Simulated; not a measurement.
## TiRh under changes of volume

One of the cells (14.955 Å³/atom); the others are scaled copies at fixed shape and fractional positions:

```xyz
2
Lattice="2.9880 0.0000 0.0000 0.0000 2.9880 0.0000 0.0000 0.0000 3.3500" Properties=species:S:1:pos:R:3 pbc="T T T"
Rh    0.0000    0.0000    0.0000
Ti    1.4940    1.4940    1.6750
```

| Quantity | Value |
| --- | --- |
| Program | unnamed code |
| Functional | LDA |
| Potentials or basis | all-electron LAPW, scalar-relativistic |
| Cutoff | 263 eV (chosen from the basis error) |
| Basis error allowed | 0.001 eV/atom |
| k mesh | 9 × 9 × 8 |
| Occupations | fermi-dirac, width 0.05 eV |
| Spin | no spin polarisation |

```tsv
volume (Å³/atom)	energy over the lowest point (meV/atom)	pressure (GPa)
14.057	0.00	0.2
14.356	3.93	-4.3
14.656	15.86	-8.3
14.955	34.91	-11.9
15.254	60.31	-15.1
15.553	91.36	-18.0
15.852	?	?
```

What does the run at 15.852 Å³/atom give?

Energy over the lowest point 127.44 meV/atom; pressure -20.5 GPa.

Worked out: A Birch-Murnaghan fit of order 3 (a polynomial in V^(-2/3)) to the other rows has its minimum at 14.07 Å³/atom with B0 = V·E''(V) = 224 GPa and B' = 4.4 at fixed shape and positions, which overstates the stiffness. It gives 127.48 meV/atom at 15.852 Å³/atom, against the run's 127.44, and -dE/dV = -20.6 GPa, against -20.5.

Energies are extrapolated to zero smearing.

Time and hardware: 7 timed runs behind this (LDA single point; inputs of 2 atoms) needed 18 to 19 s of wall time each (median 18 s), on one thread of Arm Neoverse V2. Launch command: `dft run input.yaml --threads 1 --pin off --max-ram 3072MiB --backend cpu --events-out ev --progress --plain --runs-dir out`. The hosts were shared with other jobs. The program was a development build.
